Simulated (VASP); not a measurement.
The system is Si.

```
Si
1.0
     2.62054    0.00000    0.00000
    -1.31027    2.26946    0.00000
     0.00000    0.00000    2.46635
Si
1
Direct
  0.00000 0.00000 0.00000
```

This isn't the form of Si at room conditions, which is diamond.

* Program: VASP 6.6.1
* Task: relaxation of cell and atoms
* Functional: rev-vdW-DF2
* Potentials or basis: VASP PAW PBE potentials, release 64 (Si)
* Cutoff: 600 eV
* k mesh: 12 × 12 × 11
* Occupations: fermi-dirac, width 0.05 eV
* Spin: no spin polarisation

At the start: pressure 3.7 GPa; volume 14.67 Å³/atom.

Q: How do energy, volume and symmetry change on relaxing?

A: Over 6 steps the energy falls by 6.2 meV/atom and the volume is 15.13 Å³/atom (+3.1 %); space group P6/mmm (No. 191, to 0.05 Å).

Step by step:
```csv
step,energy change (eV),largest force (eV/Å),pressure (GPa),volume (Å³)
1,0.0000,0.0000,3.67,14.67
2,-0.0041,0.0000,-1.73,15.39
3,-0.0061,0.0000,0.10,15.12
4,-0.0061,0.0000,0.15,15.11
5,-0.0062,0.0000,0.03,15.14
6,-0.0062,0.0000,0.07,15.13
```

Final structure:
```
Si
1.0
     2.64049    0.00000    0.00000
    -1.32024    2.28673    0.00000
     0.00000    0.00000    2.50572
Si
1
Direct
  0.00000 0.00000 0.00000
```

Caveat: the PAW data sets were made with another functional, which shifts forces and pressure a little.

Timing: the rev-vdW-DF2 cell relaxation behind this took 46 s of wall time on one MPI rank of AMD EPYC 9R45 (Zen 5). The command was `mpirun -np 1 vasp_std > vasp.out`. The host was shared with other jobs.
